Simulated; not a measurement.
Ga2As3 and Ga2P3 in the tetradymite type

Level of theory: DFT PBE, scalar-relativistic, plane waves, PAW. Settings: cutoff 420 eV, Γ-centred meshes spaced at most about 0.3 Å⁻¹, and about 0.25 Å⁻¹ or finer for metals (2π included), Gaussian smearing. No spin polarisation.

Formation energies are uncorrected and refer to the elements' standard structures at the same level. The references include black phosphorus.

Ga2As3 in the tetradymite type (R-3m (No. 166); invented) has a = 3.853 Å, c = 24.228 Å, 20.76 Å³/atom, shortest distance 2.61 Å (As–As), formation energy -0.03 eV/atom, no gap on its mesh:

Space group R-3m:H (No. 166). a = 3.853 Å, b = 3.853 Å, c = 24.228 Å, α = 90.00°, β = 90.00°, γ = 120.00°
```csv
atom,site,symmetry,x,y,z
Ga,6c,3m,0.3333,0.6667,0.0590
As,3a,-3m,0.0000,0.0000,0.0000
As,6c,3m,0.0000,0.0000,0.1948
```

Question: Predict cell, gap and energy of Ga2P3 in the same type.

Answer: Ga2P3 (invented) has a = 3.616 Å, c = 23.051 Å, 17.41 Å³/atom, shortest distance 2.40 Å (P–P), formation energy -0.02 eV/atom, no gap on its mesh. The volume per atom changes by -16.2 % and the formation energy by +0.01 eV/atom (from unrounded values). The covalent radius goes from 1.19 Å (As) to 1.07 Å (P), a change of -0.12 Å, and the nearest contact of that site goes from 2.64 Å (As–Ga) to 2.51 Å (P–Ga); the electronegativity goes from 2.18 to 2.19.

Space group R-3m:H (No. 166). a = 3.616 Å, b = 3.616 Å, c = 23.051 Å, α = 90.00°, β = 90.00°, γ = 120.00°
| atom | site | symmetry | x | y | z |
| --- | --- | --- | --- | --- | --- |
| Ga | 6c | 3m | 0.6667 | 0.3333 | 0.7272 |
| P | 3a | -3m | 0.0000 | 0.0000 | 0.0000 |
| P | 6c | 3m | 0.3333 | 0.6667 | 0.8588 |

In Ga2As3 R-3m, Ga2P3 R-3m an odd number of electrons in the primitive cell allows no gap without spin; a larger cell or a magnetic state could open one. The reference forms of As and P are held partly by dispersion forces, which this level lacks. A negative formation energy doesn't yet make a cell stable against other compositions.
